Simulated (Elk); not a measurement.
# TiRu: core-level binding energies, part 3 of 4

How much does it cost to lift a core electron of TiRu to the lowest free state? Whole and fractional holes are run in a cell of 4 atoms. Methods of the runs shown: Elk. Its runs: the reference run (Elk); hole of 1 electron in 3p3/2 of atom 3 (Ru) (Elk); hole of 0.5 electron in 3p3/2 of atom 3 (Ru) (Elk); hole of 1 electron in 3p1/2 of atom 3 (Ru) (Elk).

Elk 11.2.3 with local patches; atomic units in Elk's input and logs; a database cell (COD). Earlier steps stand in the parts before.

### Step 4. Hole of 0.5 electron in 3p3/2 of atom 3 (Ru), Elk

elk.in reads:

```
tasks
  0

xctype
  20

rgkmax
  7.0

gmaxvr
  12.0

lmaxapw
  8

lmaxo
  6

lmaxi
  3

nrmtscf
  1.5

nempty
  5

epspot
  1e-06

epsengy
  1e-05

maxscl
  120

lradstp
  4

swidth
  0.003

sppath
  './'

avec
  0.00000000000 5.79579002423 5.79579002423
  5.79579002423 0.00000000000 5.79579002423
  5.79579002423 5.79579002423 0.00000000000

atoms
  3
  'Ti.in'
  2
  0.250000000000 0.250000000000 0.250000000000   0.000 0.000 0.000
  0.750000000000 0.750000000000 0.750000000000   0.000 0.000 0.000
  'Ru_h1.in'
  1
  0.000000000000 0.000000000000 0.000000000000   0.000 0.000 0.000
  'Ru.in'
  1
  0.500000000000 0.500000000000 0.500000000000   0.000 0.000 0.000

ngridk
  7 7 7
```

Ti.in reads:

```
 'Ti'                                       : spsymb
 'titanium'                                 : spname
  -22.0000                                  : spzn
   87256.20317                              : spmass
  0.426401E-06    2.2800    49.1981    500    : rminsp, rmt, rmaxsp, nrmt
   9                                        : nstsp
   1   0   1   2.00000  T                   : nsp, lsp, ksp, occsp, spcore
   2   0   1   2.00000  T
   2   1   1   2.00000  T
   2   1   2   4.00000  T
   3   0   1   2.00000  F
   3   1   1   2.00000  F
   3   1   2   4.00000  F
   3   2   2   2.00000  F
   4   0   1   2.00000  F
   1                                        : apword
    0.1500   0  F                           : apwe0, apwdm, apwve
   0                                        : nlx
   5                                        : nlorb
   0   2                                    : lorbl, lorbord
    0.1500   0  F                           : lorbe0, lorbdm, lorbve
    0.1500   1  F
   1   2                                    : lorbl, lorbord
    0.1500   0  F                           : lorbe0, lorbdm, lorbve
    0.1500   1  F
   2   2                                    : lorbl, lorbord
    0.1500   0  F                           : lorbe0, lorbdm, lorbve
    0.1500   1  F
   0   2                                    : lorbl, lorbord
    0.1500   0  F                           : lorbe0, lorbdm, lorbve
   -2.2872   0  T
   1   2                                    : lorbl, lorbord
    0.1500   0  F                           : lorbe0, lorbdm, lorbve
   -1.4164   0  T
```

Ru_h1.in reads:

```
 'Ru_h1'    : spsymb
 'ruthenium'                                : spname
  -44.0000    : spzn
   184239.3393                              : spmass
  0.301511E-06    2.4700    45.0592    600    : rminsp, rmt, rmaxsp, nrmt
  15                                        : nstsp
   1   0   1   2.00000  T    : nsp, lsp, ksp, occsp, spcore
   2   0   1   2.00000  T
   2   1   1   2.00000  T
   2   1   2   4.00000  T
   3   0   1   2.00000  T
   3   1   1   2.00000  T
   3   1   2   3.50000  T
   3   2   2   4.00000  T
   3   2   3   6.00000  T
   4   0   1   2.00000  F
   4   1   1   2.00000  F
   4   1   2   4.00000  F
   4   2   2   4.00000  F
   4   2   3   3.50000  F
   5   0   1   1.00000  F
   1                                        : apword
    0.1500   0  F                           : apwe0, apwdm, apwve
   0                                        : nlx
   6                                        : nlorb
   0   2                                    : lorbl, lorbord
    0.1500   0  F                           : lorbe0, lorbdm, lorbve
    0.1500   1  F
   1   2                                    : lorbl, lorbord
    0.1500   0  F                           : lorbe0, lorbdm, lorbve
    0.1500   1  F
   2   2                                    : lorbl, lorbord
    0.1500   0  F                           : lorbe0, lorbdm, lorbve
    0.1500   1  F
   0   2                                    : lorbl, lorbord
    0.1500   0  F                           : lorbe0, lorbdm, lorbve
   -2.8048   0  T
   1   2                                    : lorbl, lorbord
    0.1500   0  F                           : lorbe0, lorbdm, lorbve
   -1.6670   0  T
   2   2                                    : lorbl, lorbord
    0.1500   0  F                           : lorbe0, lorbdm, lorbve
   -0.1922   0  T
```

Ru.in reads:

```
 'Ru'                                       : spsymb
 'ruthenium'                                : spname
  -44.0000                                  : spzn
   184239.3393                              : spmass
  0.301511E-06    2.4700    45.0592    600    : rminsp, rmt, rmaxsp, nrmt
  15                                        : nstsp
   1   0   1   2.00000  T                   : nsp, lsp, ksp, occsp, spcore
   2   0   1   2.00000  T
   2   1   1   2.00000  T
   2   1   2   4.00000  T
   3   0   1   2.00000  T
   3   1   1   2.00000  T
   3   1   2   4.00000  T
   3   2   2   4.00000  T
   3   2   3   6.00000  T
   4   0   1   2.00000  F
   4   1   1   2.00000  F
   4   1   2   4.00000  F
   4   2   2   4.00000  F
   4   2   3   3.00000  F
   5   0   1   1.00000  F
   1                                        : apword
    0.1500   0  F                           : apwe0, apwdm, apwve
   0                                        : nlx
   6                                        : nlorb
   0   2                                    : lorbl, lorbord
    0.1500   0  F                           : lorbe0, lorbdm, lorbve
    0.1500   1  F
   1   2                                    : lorbl, lorbord
    0.1500   0  F                           : lorbe0, lorbdm, lorbve
    0.1500   1  F
   2   2                                    : lorbl, lorbord
    0.1500   0  F                           : lorbe0, lorbdm, lorbve
    0.1500   1  F
   0   2                                    : lorbl, lorbord
    0.1500   0  F                           : lorbe0, lorbdm, lorbve
   -2.8048   0  T
   1   2                                    : lorbl, lorbord
    0.1500   0  F                           : lorbe0, lorbdm, lorbve
   -1.6670   0  T
   2   2                                    : lorbl, lorbord
    0.1500   0  F                           : lorbe0, lorbdm, lorbve
   -0.1922   0  T
```

Launch:

```bash
OMP_NUM_THREADS=1 elk
```

Standard output:

```text
┌─────────────────────────────────┐
│ Elk code version 11.2.3 started │
└─────────────────────────────────┘

Info(readinput): the functional depends on the density's gradient
 twice the muffin-tin radial points are taken where nrmtscf is not given

┌──────────────────┐
│ Current task : 0 │
└──────────────────┘

┌──────────────────┐
│ Elk code stopped │
└──────────────────┘
```

INFO.OUT:

```text
[... 109 lines as in the session's run before ...]
Total core charge       :    75.50000000
Total valence charge    :    56.50000000
[... 27 lines as in the session's run before ...]
┌──────────────────────────────┐
│ Self-consistent loop started │
└──────────────────────────────┘

┌─────────────────┐
│ Loop number : 1 │
└─────────────────┘

Energies :
 Fermi                       :     0.30566489703948
 sum of occupied eigenvalues :     -6405.8123063297
 electron kinetic            :      11129.377802022
 core electron kinetic       :      10739.392508439
 Coulomb                     :     -21543.099403273
 Coulomb potential           :     -17103.121244835
 nuclear-nuclear             :     -1452.5729716305
 electron-nuclear            :     -23124.369072658
 Hartree                     :      3033.8426410159
 Madelung                    :     -12991.538780855
 xc potential                :     -432.06886351603
 exchange                    :     -343.72158907173
 correlation                 :     -6.6146324073253
 electron entropic           :    -0.89394414672688E-03
 total energy                :     -10764.058716674

Density of states at Fermi energy :    26.50705241
 (states/Hartree/unit cell)

Estimated indirect band gap :   0.7391422802E-02
 from k-point 15 to k-point 13
Estimated direct band gap   :   0.1685591682E-01
 at k-point 15

Charges :
 core                        :    75.50000000
 valence                     :    56.50000000
 interstitial                :    7.147673698
 muffin-tins (core leakage)
  species : 1 (Ti)
   atom 1                    :    20.43318282     ( -0.7458480429E-06)
   atom 2                    :    20.43318282     ( -0.7458480429E-06)
  species : 2 (Ru_h1)
   atom 1                    :    41.99919962     ( -0.1029054257E-05)
  species : 3 (Ru)
   atom 1                    :    41.98676105     ( -0.1015374085E-05)
 total in muffin-tins        :    124.8523263
 total calculated charge     :    131.9994003
 total charge                :    132.0000000
 error                       :   0.5997189648E-03

┌─────────────────┐
│ Loop number : 2 │
└─────────────────┘

Energies :
 Fermi                       :     0.30662928191833
 sum of occupied eigenvalues :     -6406.0148168192
 electron kinetic            :      11129.901841149
 core electron kinetic       :      10739.357211280
 Coulomb                     :     -21543.747564416
 Coulomb potential           :     -17102.345700544
 nuclear-nuclear             :     -1452.5729716305
 electron-nuclear            :     -23126.477911398
 Hartree                     :      3035.3033186130
 Madelung                    :     -12992.574714144
 xc potential                :     -433.57095742453
 exchange                    :     -343.76276715935
 correlation                 :     -6.6145486497889
 electron entropic           :    -0.89849760854189E-03
 total energy                :     -10764.223937574

Density of states at Fermi energy :    26.68617130
 (states/Hartree/unit cell)

Estimated indirect band gap :   0.7071121131E-02
 from k-point 15 to k-point 13
Estimated direct band gap   :   0.1722578163E-01
 at k-point 15

Charges :
 core                        :    75.50000000
 valence                     :    56.50000000
 interstitial                :    7.118139112
 muffin-tins (core leakage)
  species : 1 (Ti)
   atom 1                    :    20.40010338     ( -0.7458479061E-06)
   atom 2                    :    20.40010338     ( -0.7458479061E-06)
  species : 2 (Ru_h1)
   atom 1                    :    42.05075775     ( -0.1029334044E-05)
  species : 3 (Ru)
   atom 1                    :    42.03089637     ( -0.1015745930E-05)
 total in muffin-tins        :    124.8818609
 total calculated charge     :    131.9993989
 total charge                :    132.0000000
 error                       :   0.6011467956E-03

RMS change in Kohn-Sham potential (target) :   0.3167647814     (  0.1000000000E-05)
Absolute change in total energy (target)   :   0.1652208998     (  0.1000000000E-04)

[... loops left out ...]

┌──────────────────┐
│ Loop number : 18 │
└──────────────────┘

Energies :
 Fermi                       :     0.40802671472761
 sum of occupied eigenvalues :     -6397.9589825096
 electron kinetic            :      11146.009093060
 core electron kinetic       :      10738.699936974
 Coulomb                     :     -21557.800042984
 Coulomb potential           :     -17086.260394270
 nuclear-nuclear             :     -1452.5729716305
 electron-nuclear            :     -23171.639697605
 Hartree                     :      3066.4126262523
 Madelung                    :     -13014.669845849
 xc potential                :     -457.70768129999
 exchange                    :     -344.93210853294
 correlation                 :     -6.6082415700126
 electron entropic           :    -0.15584999909020E-02
 total energy                :     -10763.332858527

Density of states at Fermi energy :    46.84272111
 (states/Hartree/unit cell)

Estimated indirect band gap :   0.3853319008E-02
 from k-point 1 to k-point 11
Estimated direct band gap   :   0.1144493231E-01
 at k-point 11

Charges :
 core                        :    75.50000000
 valence                     :    56.50000000
 interstitial                :    6.225642795
 muffin-tins (core leakage)
  species : 1 (Ti)
   atom 1                    :    20.16121724     ( -0.7459229163E-06)
   atom 2                    :    20.16121724     ( -0.7459229163E-06)
  species : 2 (Ru_h1)
   atom 1                    :    42.76360828     ( -0.1034646719E-05)
  species : 3 (Ru)
   atom 1                    :    42.68831445     ( -0.1023494132E-05)
 total in muffin-tins        :    125.7743572
 total calculated charge     :    131.9992934
 total charge                :    132.0000000
 error                       :   0.7066225000E-03

RMS change in Kohn-Sham potential (target) :   0.3290426428E-06 (  0.1000000000E-05)
Absolute change in total energy (target)   :   0.2423887054E-05 (  0.1000000000E-04)

Convergence targets achieved

┌──────────────────┐
│ Loop number : 19 │
└──────────────────┘

Energies :
 Fermi                       :     0.40802667479041
 sum of occupied eigenvalues :     -6397.9589845501
 electron kinetic            :      11146.009084663
 core electron kinetic       :      10738.699933983
 Coulomb                     :     -21557.800035509
 Coulomb potential           :     -17086.260402222
 nuclear-nuclear             :     -1452.5729716305
 electron-nuclear            :     -23171.639674513
 Hartree                     :      3066.4126106341
 Madelung                    :     -13014.669834398
 xc potential                :     -457.70766699133
 exchange                    :     -344.93210812178
 correlation                 :     -6.6082415635517
 electron entropic           :    -0.15585007646325E-02
 total energy                :     -10763.332859032

Density of states at Fermi energy :    46.84275213
 (states/Hartree/unit cell)

Estimated indirect band gap :   0.3853309726E-02
 from k-point 1 to k-point 11
Estimated direct band gap   :   0.1144494031E-01
 at k-point 11

Charges :
 core                        :    75.50000000
 valence                     :    56.50000000
 interstitial                :    6.225642933
 muffin-tins (core leakage)
  species : 1 (Ti)
   atom 1                    :    20.16121773     ( -0.7459225149E-06)
   atom 2                    :    20.16121773     ( -0.7459225149E-06)
  species : 2 (Ru_h1)
   atom 1                    :    42.76360772     ( -0.1034647493E-05)
  species : 3 (Ru)
   atom 1                    :    42.68831388     ( -0.1023494853E-05)
 total in muffin-tins        :    125.7743571
 total calculated charge     :    131.9992934
 total charge                :    132.0000000
 error                       :   0.7066236799E-03

┌──────────────────────────────┐
│ Self-consistent loop stopped │
└──────────────────────────────┘

Wrote STATE.OUT
```

EVALCORE.OUT:

```text
Species :    1 (Ti), atom :    1
 n =  1, l =  0, k =  1 :   -178.2968349
 n =  2, l =  0, k =  1 :   -19.13743235
 n =  2, l =  1, k =  1 :   -15.87204177
 n =  2, l =  1, k =  2 :   -15.65997498

Species :    1 (Ti), atom :    2
 n =  1, l =  0, k =  1 :   -178.2968349
 n =  2, l =  0, k =  1 :   -19.13743235
 n =  2, l =  1, k =  1 :   -15.87204177
 n =  2, l =  1, k =  2 :   -15.65997498

Species :    2 (Ru_h1), atom :    1
 n =  1, l =  0, k =  1 :   -805.8789940
 n =  2, l =  0, k =  1 :   -115.8086082
 n =  2, l =  1, k =  1 :   -107.0226584
 n =  2, l =  1, k =  2 :   -102.2071160
 n =  3, l =  0, k =  1 :   -20.22363867
 n =  3, l =  1, k =  1 :   -16.81419630
 n =  3, l =  1, k =  2 :   -15.98996469
 n =  3, l =  2, k =  2 :   -9.962211103
 n =  3, l =  2, k =  3 :   -9.800889751

Species :    3 (Ru), atom :    1
 n =  1, l =  0, k =  1 :   -805.2562297
 n =  2, l =  0, k =  1 :   -115.3108838
 n =  2, l =  1, k =  1 :   -106.5067344
 n =  2, l =  1, k =  2 :   -101.6952570
 n =  3, l =  0, k =  1 :   -19.87504597
 n =  3, l =  1, k =  1 :   -16.46010339
 n =  3, l =  1, k =  2 :   -15.64359089
 n =  3, l =  2, k =  2 :   -9.601596211
 n =  3, l =  2, k =  3 :   -9.442488963
```

It took 20 s on 1 thread of Arm Neoverse V1, shared host; peak memory 0.07 GiB.

Read from it: no gap.

(Part 3 of 4 ends here.)
